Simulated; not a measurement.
Superlattices of relaxed bulk HgTe (F-43m, 35.47 Å³/atom, gap on the mesh 0.00 eV) and MgTe in the same structure; m/n counts planes of the exchanged element, first for HgTe. Cell and atoms are relaxed, and the formation energy counts from both relaxed end members.

Theory: DFT r2SCAN, scalar-relativistic, plane waves, PAW.

Cutoff 500 eV; k points 8×8×4 on the computed 8-atom cell (Γ-centred); Gaussian smearing, width 0.10 eV; no spin polarisation.

Start (3/1 along [001]):

```xyz
8
Lattice="4.6278 0.0000 0.0000 0.0000 4.6278 0.0000 0.0000 0.0000 13.0895" Properties=species:S:1:pos:R:3 pbc="T T T"
Hg    0.0000    0.0000    0.0000
Hg    2.3139    2.3139    3.2724
Te    0.0000    2.3139    1.6362
Te    2.3139    0.0000    4.9085
Hg    0.0000    0.0000    6.5447
Mg    2.3139    2.3139    9.8171
Te    0.0000    2.3139    8.1809
Te    2.3139    0.0000   11.4533
```

Question: What does the relaxation give?

Answer: The free energy falls by 2 meV/atom.

```
formation energy (meV/atom) : 7.8
volume (Å³/atom)            : 35.06
gap on the mesh (eV)        : 0.23
```

Relaxed structure:
```
CELL_PARAMETERS angstrom
4.63844 0.00000 0.00000
0.00000 4.63844 0.00000
0.00000 0.00000 13.03473
ATOMIC_POSITIONS crystal
Hg 0.00000 0.00000 0.99760
Hg 0.50000 0.50000 0.25000
Te 0.00000 0.50000 0.12374
Te 0.50000 0.00000 0.37626
Hg 0.00000 0.00000 0.50240
Mg 0.50000 0.50000 0.75000
Te 0.00000 0.50000 0.62979
Te 0.50000 0.00000 0.87021
```

Spin-orbit coupling is left out, which matters for the bands of heavy elements.

Time: 2.5 min on 2 threads of AMD EPYC 9R45 96-Core Processor (Zen 5), with other jobs on the host, peak memory 1.6 GiB.